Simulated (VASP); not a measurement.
# BiTeBr (P3m1) in VASP: notebook

The runs below take BiTeBr through band structure, with PBE, PBEsol, r2SCAN.

Everything below comes from runs of VASP 6.6.1. Logs are shortened: lines on timing, memory, paths and dates and some standing lists are left out, and cuts for length are marked.

**The experiment to reproduce.**

“Strongly spin-orbit coupled two-dimensional electron gas emerging near the surface of polar semiconductors”, 2012, arxiv:1212.1552 quotes, for a bulk crystal of BiTeBr: band gap 0.6 eV (optical).

How close the calculation comes is told below.

## (1) Starting point

The structure is trigonal, space group P3m1 (No. 156). Conventional cell: a = 4.310 Å, b = 4.310 Å, c = 6.808 Å, α = 90.00°, β = 90.00°, γ = 120.00°. Bi (site symmetry 3m) is surrounded by 3 Te at 3.03 Å and 3 Br at 3.11 Å. Te (site symmetry 3m) has 3 Bi at 3.03 Å as nearest neighbours. Br (site symmetry 3m) has 3 Bi at 3.11 Å as nearest neighbours.

The cell is a database's computed one.

## (2) Band structure, PBE

POSCAR

```
BiTeBr
1.0
    4.3096251506      0.0000000000      0.0000000000
   -2.1548125753      3.7322448612      0.0000000000
    0.0000000000      0.0000000000      6.8077732200
Bi Te Br
1 1 1
Direct
    0.0000000000      0.0000000000      0.0061479500
    0.3333333333      0.6666666667      0.2609319900
    0.6666666667      0.3333333333      0.7329200600
```

INCAR.step1

```
SYSTEM = BiTeBr
PREC = Accurate
ENCUT = 520
EDIFF = 1E-6
ISMEAR = 0
SIGMA = 0.02
LREAL = .False.
LASPH = .True.
NELM = 80
ALGO = Normal
ISIF = 2
LWAVE = .False.
LCHARG = .True.
GGA = PE
NBANDS = 21
```

KPOINTS.step1

```
regular mesh
0
Gamma
  8 8 4
  0 0 0
```

INCAR.step2

```
SYSTEM = BiTeBr
PREC = Accurate
ENCUT = 520
EDIFF = 1E-6
ISMEAR = 0
SIGMA = 0.05
LREAL = .False.
LASPH = .True.
NELM = 80
ALGO = Normal
ISIF = 2
LWAVE = .False.
LCHARG = .False.
GGA = PE
NBANDS = 21
ICHARG = 11
```

KPOINTS.step2

```
path GMKGALHA,LM,KH
15
line-mode
reciprocal
 0.0000000000  0.0000000000  0.0000000000  G
 0.5000000000  0.0000000000  0.0000000000  M

 0.5000000000  0.0000000000  0.0000000000  M
 0.3333333333  0.3333333333  0.0000000000  K

 0.3333333333  0.3333333333  0.0000000000  K
 0.0000000000  0.0000000000  0.0000000000  G

 0.0000000000  0.0000000000  0.0000000000  G
 0.0000000000  0.0000000000  0.5000000000  A

 0.0000000000  0.0000000000  0.5000000000  A
 0.5000000000  0.0000000000  0.5000000000  L

 0.5000000000  0.0000000000  0.5000000000  L
 0.3333333333  0.3333333333  0.5000000000  H

 0.3333333333  0.3333333333  0.5000000000  H
 0.0000000000  0.0000000000  0.5000000000  A

 0.5000000000  0.0000000000  0.5000000000  L
 0.5000000000  0.0000000000  0.0000000000  M

 0.3333333333  0.3333333333  0.0000000000  K
 0.3333333333  0.3333333333  0.5000000000  H
```

Potentials or basis: VASP PAW PBE potentials, release 64 (Bi_d, Te, Br).

Started as:

```bash
> cat potpaw_PBE.64/Bi_d/POTCAR potpaw_PBE.64/Te/POTCAR potpaw_PBE.64/Br/POTCAR > POTCAR
> cp INCAR.step1 INCAR
> cp KPOINTS.step1 KPOINTS
> mpirun -np 1 vasp_std > vasp.out
> cp INCAR.step2 INCAR
> cp KPOINTS.step2 KPOINTS
> mpirun -np 1 vasp_std > vasp.out
```

OUTCAR:

```text
SYSTEM = BiTeBr
   PREC = Accurate
   ENCUT = 520
   EDIFF = 1E-6
   ISMEAR = 0
   LREAL = .False.
   LASPH = .True.
   NELM = 80
   ISIF = 2
   GGA = PE
   ICHARG = 11

 ion  position               nearest neighbor table
   1  0.000  0.000  0.006-   2 3.03   2 3.03   2 3.03   3 3.11   3 3.11   3 3.11
   2  0.333  0.667  0.261-   1 3.03   1 3.03   1 3.03
   3  0.667  0.333  0.733-   1 3.11   1 3.11   1 3.11

  LATTYP: Found a hexagonal cell.
 ALAT       =     4.3096251506
 C/A-ratio  =     1.5796671363

  Lattice vectors:

 A1 = (   4.3096251506,   0.0000000000,   0.0000000000)
 A2 = (  -2.1548125753,   3.7322448612,   0.0000000000)
 A3 = (   0.0000000000,   0.0000000000,   6.8077732200)

Analysis of symmetry for initial positions (statically):
=====================================================================
 Subroutine PRICEL returns:
 Original cell was already a primitive cell.

 Routine SETGRP: Setting up the symmetry group for a
 hexagonal supercell.

 Subroutine GETGRP returns: Found  6 space group operations
 (whereof  6 operations were pure point group operations)
 out of a pool of 24 trial point group operations.

The static configuration has the point symmetry C_3v.

Analysis of symmetry for dynamics (positions and initial velocities):
=====================================================================
 Subroutine PRICEL returns:
 Original cell was already a primitive cell.

 Routine SETGRP: Setting up the symmetry group for a
 hexagonal supercell.

 Subroutine GETGRP returns: Found  6 space group operations
 (whereof  6 operations were pure point group operations)
 out of a pool of 24 trial point group operations.

The dynamic configuration has the point symmetry C_3v.

 Subroutine INISYM returns: Found  6 space group operations
 (whereof  6 operations are pure point group operations),
 and found     1 'primitive' translations

----------------------------------------------------------------------------------------

                                     Primitive cell

  volume of cell :     109.5001

  direct lattice vectors                    reciprocal lattice vectors
     4.309625151  0.000000000  0.000000000     0.232038742  0.133967630  0.000000000
    -2.154812575  3.732244861  0.000000000     0.000000000  0.267935261  0.000000000
     0.000000000  0.000000000  6.807773220     0.000000000  0.000000000  0.146890910

  length of vectors
     4.309625151  4.309625151  6.807773220     0.267935261  0.267935261  0.146890910

  position of ions in fractional coordinates (direct lattice)
     0.000000000  0.000000000  0.006147950
     0.333333333  0.666666667  0.260931990
     0.666666667  0.333333333  0.732920060

  ion indices of the primitive-cell ions
   primitive index   ion index
                 1           1
                 2           2
                 3           3

----------------------------------------------------------------------------------------

 KPOINTS: path GMKGALHA,LM,KH

Interpolating k-points between supplied coordinates.

 Line segments in fractional coordinates (reciprocal lattice):
    0.000000  0.000000  0.000000  ...  0.500000  0.000000  0.000000
    0.500000  0.000000  0.000000  ...  0.333333  0.333333  0.000000
    0.333333  0.333333  0.000000  ...  0.000000  0.000000  0.000000
    0.000000  0.000000  0.000000  ...  0.000000  0.000000  0.500000
    0.000000  0.000000  0.500000  ...  0.500000  0.000000  0.500000
    0.500000  0.000000  0.500000  ...  0.333333  0.333333  0.500000
    0.333333  0.333333  0.500000  ...  0.000000  0.000000  0.500000
    0.500000  0.000000  0.500000  ...  0.500000  0.000000  0.000000
    0.333333  0.333333  0.000000  ...  0.333333  0.333333  0.500000

 Generated    15 points on each line segment, for a total of    135 k-points:

 Following reciprocal coordinates:
            Coordinates               Weight
  0.000000  0.000000  0.000000      0.007407
  0.035714  0.000000  0.000000      0.007407
  0.071429  0.000000  0.000000      0.007407
  0.107143  0.000000  0.000000      0.007407
[... 52 lines left out ...]
      4     -19.4778      2.00000
      5     -19.4764      2.00000
      6     -11.1925      2.00000
[... 13 lines left out ...]
     20      10.4612      0.00000
     21      10.9697      0.00000

 k-point     6 :       0.1786    0.0000    0.0000
  band No.  band energies     occupation
      1     -19.4934      2.00000
      2     -19.4868      2.00000
      3     -19.4796      2.00000
      4     -19.4777      2.00000
      5     -19.4761      2.00000
      6     -11.1590      2.00000
[... 13 lines left out ...]
     20      10.7041      0.00000
     21      11.0482      0.00000

 k-point     7 :       0.2143    0.0000    0.0000
  band No.  band energies     occupation
      1     -19.4947      2.00000
      2     -19.4857      2.00000
      3     -19.4800      2.00000
      4     -19.4768      2.00000
      5     -19.4757      2.00000
      6     -11.1212      2.00000
[... 13 lines left out ...]
     20      10.9275      0.00000
     21      11.1763      0.00000
[... 291 lines left out ...]
      1     -19.5017      2.00000
      2     -19.4840      2.00000
      3     -19.4829      2.00000
      4     -19.4702      2.00000
      5     -19.4701      2.00000
      6     -10.8850      2.00000
[... 13 lines left out ...]
     20      11.9626      0.00000
     21      12.8769      0.00000

 k-point    21 :       0.4405    0.1190    0.0000
  band No.  band energies     occupation
      1     -19.5011      2.00000
      2     -19.4846      2.00000
      3     -19.4824      2.00000
      4     -19.4706      2.00000
      5     -19.4702      2.00000
      6     -10.8813      2.00000
[... 13 lines left out ...]
     20      11.8205      0.00000
     21      12.8377      0.00000

 k-point    22 :       0.4286    0.1429    0.0000
  band No.  band energies     occupation
      1     -19.5003      2.00000
      2     -19.4852      2.00000
      3     -19.4819      2.00000
      4     -19.4710      2.00000
      5     -19.4704      2.00000
      6     -10.8770      2.00000
[... 13 lines left out ...]
     20      11.6546      0.00000
     21      12.6469      0.00000

 k-point    23 :       0.4167    0.1667    0.0000
  band No.  band energies     occupation
      1     -19.4995      2.00000
      2     -19.4859      2.00000
      3     -19.4813      2.00000
      4     -19.4715      2.00000
      5     -19.4705      2.00000
      6     -10.8724      2.00000
[... 13 lines left out ...]
     20      11.4749      0.00000
     21      12.5221      0.00000

 k-point    24 :       0.4048    0.1905    0.0000
  band No.  band energies     occupation
      1     -19.4986      2.00000
      2     -19.4867      2.00000
      3     -19.4806      2.00000
      4     -19.4721      2.00000
      5     -19.4707      2.00000
      6     -10.8676      2.00000
[... 13 lines left out ...]
     20      11.2894      0.00000
     21      12.3953      0.00000

 [... further k-points ...]

------------------------ aborting loop because EDIFF is reached ----------------------------------------

  FORCE on cell =-STRESS in cart. coord.  units (eV):
  Direction    XX          YY          ZZ          XY          YZ          ZX
  --------------------------------------------------------------------------------------
  -------------------------------------------------------------------------------------
  Total        2.4914931      2.4914931      1.0003690     -0.0000000      0.0000000      0.0000000
  in kB       36.4548706     36.4548706     14.6371360     -0.0000000      0.0000000      0.0000000
  external PRESSURE =      29.1822924 kB  Pullay stress =       0.0000000 kB

 VOLUME and BASIS-vectors are now :
 -----------------------------------------------------------------------------
  energy-cutoff  :      520.00
  volume of cell :      109.50
      direct lattice vectors                 reciprocal lattice vectors
     4.309625151  0.000000000  0.000000000     0.232038742  0.133967630  0.000000000
    -2.154812575  3.732244861  0.000000000     0.000000000  0.267935261  0.000000000
     0.000000000  0.000000000  6.807773220     0.000000000  0.000000000  0.146890910

 POSITION                                       TOTAL-FORCE (eV/Angst)
 -----------------------------------------------------------------------------------
      0.00000      0.00000      0.04185        -0.000000     -0.000000     -0.119391
     -0.00000      2.48816      1.77637         0.000000     -0.000000      0.097714
      2.15481      1.24408      4.98955         0.000000      0.000000      0.021677
 -----------------------------------------------------------------------------------
    total drift:                               -0.000209      0.000121     -0.011726

  FREE ENERGIE OF THE ION-ELECTRON SYSTEM (eV)
  ---------------------------------------------------
  free  energy   TOTEN  =        -9.5350659238 eV

  energy  without entropy=       -9.5350659238  energy(sigma->0) =       -9.53506592
```

Wall time 85 s (1 thread of Intel Xeon 6975P-C (Granite Rapids), shared host); peak memory 0.47 GiB.

Results:

```
Band gap on the k mesh  : 1.28 eV, direct
Band gap along the path : 1.23 eV, indirect (least direct gap 1.28 eV)
```

Levels at the corners of the path, in eV from the valence-band top:
```
point  band 10  band 11  band 12  band 13  band 14  band 15  band 16  band 17  band 18  band 19
    Γ    -1.78    -1.78    -0.72    -0.57    -0.57     1.60     2.42     2.42     6.34     7.27
    M    -3.04    -2.71    -1.93    -0.95    -0.61     1.99     3.06     4.00     4.88     8.33
    M    -3.04    -2.71    -1.93    -0.95    -0.61     1.99     3.06     4.00     4.88     8.33
    K    -3.14    -3.11    -2.04    -1.65    -1.05     3.30     3.96     3.99     6.51     7.16
    K    -3.14    -3.11    -2.04    -1.65    -1.05     3.30     3.96     3.99     6.51     7.16
    Γ    -1.78    -1.78    -0.72    -0.57    -0.57     1.60     2.42     2.42     6.34     7.27
    Γ    -1.78    -1.78    -0.72    -0.57    -0.57     1.60     2.42     2.42     6.34     7.27
    A    -1.80    -1.80    -0.49    -0.49    -0.05     1.23     2.25     2.25     6.29     7.37
    A    -1.80    -1.80    -0.49    -0.49    -0.05     1.23     2.25     2.25     6.29     7.37
    L    -2.57    -2.55    -1.48    -1.25    -1.09     2.58     2.93     3.47     5.57     7.53
    L    -2.57    -2.55    -1.48    -1.25    -1.09     2.58     2.93     3.47     5.57     7.53
    H    -3.52    -3.40    -1.23    -0.83    -0.49     2.29     3.15     3.53     7.17     7.49
    H    -3.52    -3.40    -1.23    -0.83    -0.49     2.29     3.15     3.53     7.17     7.49
    A    -1.80    -1.80    -0.49    -0.49    -0.05     1.23     2.25     2.25     6.29     7.37
    L    -2.57    -2.55    -1.48    -1.25    -1.09     2.58     2.93     3.47     5.57     7.53
    M    -3.04    -2.71    -1.93    -0.95    -0.61     1.99     3.06     4.00     4.88     8.33
    K    -3.14    -3.11    -2.04    -1.65    -1.05     3.30     3.96     3.99     6.51     7.16
    H    -3.52    -3.40    -1.23    -0.83    -0.49     2.29     3.15     3.53     7.17     7.49
```

Caveat: the log is that of the step along the path at fixed density, whose energy, stress, charges and moments have no meaning; spin-orbit coupling is left out, which as a rule narrows the gap of such compounds by several tenths of an eV; this functional lacks dispersion, which binds the layers, so the pressure and a relaxed spacing across them are unreliable.

(Part 1 of 2 ends here.)
